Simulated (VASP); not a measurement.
A run of VASP 6.6.1 is set up as follows.

The input INCAR:

```
  ALGO = Normal
  EDIFF = 1E-7
  EDIFFG = -0.005
  ENCUT = 600
  IBRION = 2
  ISIF = 3
  ISMEAR = 1
  KPAR = 4
  LASPH = T
  LCHARG = F
  LREAL = F
  LWAVE = F
  NELM = 80
  NSW = 90
  PREC = Accurate
  SIGMA = 0.1
```

File KPOINTS:

```
k-points
0
Gamma
  6 10 6
```

POSCAR

```
MgNiGe                                  
1.0
    6.3443290302     -0.0000000000      0.0000000000
   -0.0000000000      4.0074934383      0.0000000000
    0.0000000000      0.0000000000      6.7464544804
  Mg              Ni              Ge            
     4     4     4
Direct
     0.0045318923808591    0.2500000000000000    0.6876116238466440
     0.4954681076191409    0.7500000000000000    0.1876116238466438
     0.5045318923808590    0.2500000000000000    0.8123883761533560
     0.9954681076191410    0.7500000000000000    0.3123883761533563
     0.3450375369517924    0.2500000000000000    0.4462443958440661
     0.1549624630482076    0.7500000000000000    0.9462443958440661
     0.8450375369517924    0.2500000000000000    0.0537556041559339
     0.6549624630482076    0.7500000000000000    0.5537556041559339
     0.2086460406847815    0.2500000000000000    0.1190274747344638
     0.2913539593152185    0.7500000000000000    0.6190274747344638
     0.7086460406847813    0.2500000000000000    0.3809725252655361
     0.7913539593152187    0.7500000000000000    0.8809725252655362
```

Potentials or basis: VASP PAW LDA potentials, release 64 (Mg, Ni, Ge_d).

Launch:

```sh
$ cat potpaw_LDA.64/Mg/POTCAR potpaw_LDA.64/Ni/POTCAR potpaw_LDA.64/Ge_d/POTCAR > POTCAR
$ mpirun -np 4 vasp_std > vasp.out
```

(1) What does it give for the band gap on the k mesh?

(2) What does it give for the space group after relaxing (to 0.05 Å)?

(3) Predict the relaxed volume.

## Answers

(1) none (metal or under the smearing width).

(2) Pnma (No. 62).

(3) 14.30 Å³/atom.

Run time: the LDA cell relaxation behind this (12 atoms in its input) needed 7.5 min of wall time on 4 MPI ranks of Intel Xeon 6975P-C (Granite Rapids). The host was shared with other jobs.
